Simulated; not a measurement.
Input and command of a calculation (plane waves; scalar-relativistic PAW potentials unless the input names others):

```yaml
crystal:
  lattice:
    - [3.5928267602, 0.0, 0.0]
    - [-1.7964133801, 6.7108093913, 0.0]
    - [0.0, 0.0, 23.7643952943]
  atoms:
    - { symbol: Xx, position: [0.0106656856, 0.0213260642, 0.3007535924] }
    - { symbol: Hf, position: [0.4045677866, 0.8091287002, 0.3331154761] }
    - { symbol: S, position: [0.7656890518, 0.5313745899, 0.3362235105] }
    - { symbol: S, position: [0.4176116259, 0.835214048, 0.4347829909] }
    - { symbol: Hf, position: [0.7799232457, 0.5598472324, 0.4402833345] }
    - { symbol: S, position: [0.1519209528, 0.3038420141, 0.4531030001] }
    - { symbol: S, position: [0.8106461601, 0.6212922042, 0.5468994025] }
    - { symbol: Hf, position: [0.1826447508, 0.3652887609, 0.5597175505] }
    - { symbol: S, position: [0.5449553944, 0.0899199611, 0.5652159614] }
    - { symbol: S, position: [0.1968780147, 0.3937595605, 0.6637784709] }
    - { symbol: Hf, position: [0.5580007764, 0.1160084326, 0.6668829314] }
    - { symbol: S, position: [0.9519008681, 0.9038070579, 0.6992437789] }
basis:
  ecutwfc: 420
kpoints:
  mp_grid: { grid: [8, 4, 1] }
hamiltonian:
  xc: pbesol
scf:
  occupations: { method: gaussian, width: 0.05 }
  max_iter: 80
output:
  forces: true
  eigenvalues: true
efield:
  axis: 3
  dipole_correction: true
  ramp_width: 0.04
```

```bash
dft run input.yaml --threads 1 --pin off --max-ram 3072MiB --backend cpu --events-out ev --progress --plain --runs-dir out
```

**Question.** Will this input run?

**Answer.** The program refuses it, because of an unknown element (crystal.atoms[0].symbol: "S" → "Xx"). With the sound run's settings it is accepted.

Abridged log:
```
Error: YAML parse error: error: line 7 column 17: `Xx` is not an element symbol (H … Og, case-exact)
 --> <input>:7:17
  |
5 |     - [0.0, 0.0, 23.7643952943]
6 |   atoms:
7 |     - { symbol: Xx, position: [0.0106656856, 0.0213260642, 0.3007535924] }
  |                 ^ `Xx` is not an element symbol (H … Og, case-exact)
8 |     - { symbol: Hf, position: [0.4045677866, 0.8091287002, 0.3331154761] }
9 |     - { symbol: S, position: [0.7656890518, 0.5313745899, 0.3362235105] }
  |
```